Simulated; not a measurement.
# Cu in Te$_{2}$Mo

The calculation used an electronic-structure code, DFT PBE+D3(BJ), scalar-relativistic, plane waves, PAW.

Plane waves to 420 eV, a k mesh through Γ of 6×6×2 on the computed 6-atom cell and Gaussian smearing (0.02 eV); no spin polarisation for the host; each changed cell takes a mesh and smearing chosen by its own gap and starts from the host's moments or customary ones, or runs without spin. Cells and atoms are relaxed to the nearest stationary point that keeps the symmetry of their start (forces under 0.02 to 0.04 eV/Å, stress under 0.1 to 0.2 GPa); energies are at zero smearing, without zero-point or thermal terms.

Relaxed host (gap on the mesh 0.71 eV):

```
Te Mo
1.0
     3.49695    0.00000    0.00000
    -1.74847    3.02845    0.00000
     0.00000    0.00000   13.68529
Te Mo
4 2
Direct
  0.33333 0.66667 0.61721
  0.66667 0.33333 0.11721
  0.33333 0.66667 0.88279
  0.66667 0.33333 0.38279
  0.33333 0.66667 0.25000
  0.66667 0.33333 0.75000
```

Cases: (1) 2 Cu in a 1×1×1 repeat of the cell, at (0.000 0.000 0.000), (0.000 0.000 0.500) in fractions of that repeat, 2.58 Å from the nearest atom of the relaxed host.

The table gives the energy per Cu taken from Cu metal (negative: uptake is favourable), the mean voltage, the swelling and the final surroundings.

```json
{"case": "1", "formula": "CuTe2Mo", "energy per Cu (eV)": "1.22", "mean voltage (V)": "-1.22", "ΔV (%)": "+8.8", "principal strains (%)": "+9.0 -0.1 -0.1", "nearest host atoms of the first Cu": "6 (Te) from 2.75 Å", "gap (eV)": "0"}
```

Each ion keeps what symmetry its start has, so a lower place off a symmetric site can be missed, above all for H.

Voltages count 1 electron per Cu and hold for the ions inside the host, not for its break-up into other phases.

Relaxed structure of case 1:

```xyz
8
Lattice="3.4937 0.0000 0.0000 -1.7468 3.0256 0.0000 0.0000 0.0000 14.9217" Properties=species:S:1:pos:R:3 pbc="T T T"
Te    0.0000    2.0171    9.3290
Te    1.7468    1.0085    1.8682
Te    0.0000    2.0171   13.0485
Te    1.7468    1.0085    5.5877
Mo    0.0000    2.0171    3.7279
Mo    1.7468    1.0085   11.1888
Cu    0.0000    0.0000   -0.0025
Cu    1.7468    3.0256    7.4583
```

Spin-orbit coupling is left out. An atom lies near a switch of its D3 coefficient C6 between reference coordination numbers, so the dispersion energy changes steeply there and can make or shift the minimum.

Cost: 3 runs of about 6.5 core-minutes in all, on Intel Xeon Platinum 8488C (Sapphire Rapids) (shared hosts).